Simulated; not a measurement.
LiHg:

```
Hg Li
1.0
     3.28700    0.00000    0.00000
     0.00000    3.28700    0.00000
     0.00000    0.00000    3.28700
Hg Li
1 1
Direct
  0.50000 0.50000 0.50000
  0.00000 0.00000 0.00000
```

- Program: an electronic-structure code
- Task: relaxation of cell and atoms
- Functional: PBE
- Potentials or basis: built-in PAW
- Cutoff: 420 eV (not typed: the program's choice for these potentials)
- k mesh: 8 × 8 × 8
- Occupations: fermi-dirac, width 0.05 eV
- Spin: no spin polarisation

At the start: volume 17.76 Å³/atom.

Task: How do energy, volume and symmetry change on relaxing?

Result: It ends after 4 steps and the volume is 18.86 Å³/atom (+6.2 %); space group Pm-3m (No. 221, to 0.05 Å).

Step by step:
```tsv
step	energy change (eV)	largest force (eV/Å)	volume (Å³)
1	0.0000	0.0000	35.51
2	-0.0122	0.0000	38.19
3	-0.0129	0.0000	37.72
4	-0.0134	0.0000	37.72
```

Final structure:
```
Hg Li
1.0
     3.35368    0.00000    0.00000
     0.00000    3.35368    0.00000
     0.00000    0.00000    3.35368
Hg Li
1 1
Direct
  0.50000 0.50000 0.50000
  0.00000 0.00000 0.00000
```

Caveat: the plane-wave basis is chosen anew once the cell has moved, so the energies of steps on either side of that aren't comparable.

Timing: the PBE cell relaxation behind this (2 atoms in its input) needed 1.1 s of wall time on 2 threads of AMD EPYC 9R45 (Zen 5), with a peak memory of 0.38 GiB. The command was `dft run input.yaml --threads 2 --pin off --max-ram 5632MiB --backend cpu --events-out ev --progress --plain --runs-dir out`. The host was shared with other jobs. The program was a development build.
